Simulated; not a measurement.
# CrF3 (database structure): how the settings move a single-point run

Question: which choices in the input matter for CrF3 (database structure)?

Computed with an electronic-structure code (reference: DFT r2SCAN+U, plane waves, PAW, scalar-relativistic, collinear spin, unless a step's input says otherwise).

## 1. The starting structure

The structure is trigonal, space group R-3c (No. 167). Conventional cell: a = 5.035 Å, b = 5.035 Å, c = 13.344 Å, α = 90.00°, β = 90.00°, γ = 120.00°. Around Cr (site symmetry -3) lie 6 F at 1.92 Å. F (site symmetry 2) is surrounded by 2 Cr at 1.92 Å.

Coordinates:

```cif
data_structure
_symmetry_space_group_name_H-M 'R-3c:H'
_symmetry_Int_Tables_number 167
_cell_length_a 5.0354
_cell_length_b 5.0354
_cell_length_c 13.3443
_cell_angle_alpha 90.000
_cell_angle_beta 90.000
_cell_angle_gamma 120.000
_cell_volume 293.02
loop_
_atom_site_label
_atom_site_type_symbol
_atom_site_symmetry_multiplicity
_atom_site_Wyckoff_symbol
_atom_site_fract_x
_atom_site_fract_y
_atom_site_fract_z
_atom_site_occupancy
Cr1 Cr 6 b 0.00000 0.00000 0.50000 1
F1 F 18 e 0.94863 0.66667 0.41667 1
```

## 2. Reference

The input, input.yaml:

```yaml
crystal:
  lattice:
    - [2.51769334, 1.4535901, 4.44809153]
    - [-2.51769334, 1.4535901, 4.44809153]
    - [0.0, -2.90718019, 4.44809153]
  atoms:
    - { symbol: Cr, position: [0.0, 0.0, 0.0], spin: 2.5 }
    - { symbol: Cr, position: [0.5, 0.5, 0.5], spin: 2.5 }
    - { symbol: F, position: [0.8653, 0.6347, 0.25] }
    - { symbol: F, position: [0.25, 0.8653, 0.6347] }
    - { symbol: F, position: [0.6347, 0.25, 0.8653] }
    - { symbol: F, position: [0.1347, 0.3653, 0.75] }
    - { symbol: F, position: [0.75, 0.1347, 0.3653] }
    - { symbol: F, position: [0.3653, 0.75, 0.1347] }
kpoints:
  mp_grid: { grid: [4, 4, 4], shift: [0, 0, 0] }
magnetization:
  spin_polarized: true
scf:
  occupations: { method: fermi_dirac, width: 0.0394 }
hamiltonian:
  pseudopotentials: { kind: paw }
  xc: r2scan
  hubbard:
    projectors: all-electron-ortho-atomic
    sites: [{ species: Cr, l: d, u_eff: 6.78 }]
basis:
  ecutwfc: 500
output:
  forces: true
  stress: true
  eigenvalues: true
```

The run is started by

```console
$ dft run input.yaml --threads 1 --pin off --max-ram 2560MiB --backend cpu --events-out ev --progress --plain --runs-dir out
```

The log of the run, shortened:

```text
Warning: crystal.lattice misses the space group found at crystal.symmetry.tolerance 1.0e-5 in a digit that the deck types, which is why this is a warning: making the lattice exact moves one of its numbers by a whole unit of that number's last typed decimal, or more. The operation that it [...]
Warning: RAYON_NUM_THREADS=1 ignored (pool sized by the plan → 1); use --threads N
Cr: projections on atomic orbitals take those of the free atom [Ne] 3s2 3p6 3d5 4s1, of charge +0.00 (hamiltonian.pseudopotentials.projection_atoms); the dataset's partial waves leave at most 7.0e-7 of an orbital's norm unspanned inside its sphere
F: projections on atomic orbitals take those of the free atom [He] 2s2 2p5, of charge +0.00 (hamiltonian.pseudopotentials.projection_atoms); the dataset's partial waves leave at most 1.6e-8 of an orbital's norm unspanned inside its sphere
[...]
Spin contamination: 0.0202 ħ² per cell (⟨S²⟩ above its minimum at these occupations)
[...]
Free energy (F): -11625.135057 eV
[...]
E sigma→0 (E₀):  -11625.135057 eV
Fermi energy:    4.584444 eV
[...]
--- Forces (eV/Å), atoms counted from 1 ---
  atom   1  Cr     0.00000000    -0.00000000     0.00000000
  atom   2  Cr     0.00000000    -0.00000000     0.00000000
  atom   3  F      0.15267078     0.00000000    -0.00000000
  atom   4  F     -0.07633539     0.13221678    -0.00000000
  atom   5  F     -0.07633539    -0.13221678     0.00000000
  atom   6  F     -0.15267078    -0.00000000     0.00000000
  atom   7  F      0.07633539    -0.13221678     0.00000000
  atom   8  F      0.07633539     0.13221678    -0.00000000
[...]
--- Stress (GPa, compression-positive) ---
        1.599157       0.000000       0.000000
       -0.000000       1.599157      -0.000000
        0.000000      -0.000000       1.481182
  P = ⅓ Tr σ = 1.5598 GPa (15.598 kbar)
--- Band table (eV; the first three rows and the last of 26) ---
[...]
Occupation matrices written to <dir>
```

It took 88 s on 1 thread of Intel Xeon 6975P-C (Granite Rapids), shared host; peak memory 1.2 GiB.

(Continued in part 2 of 3.)
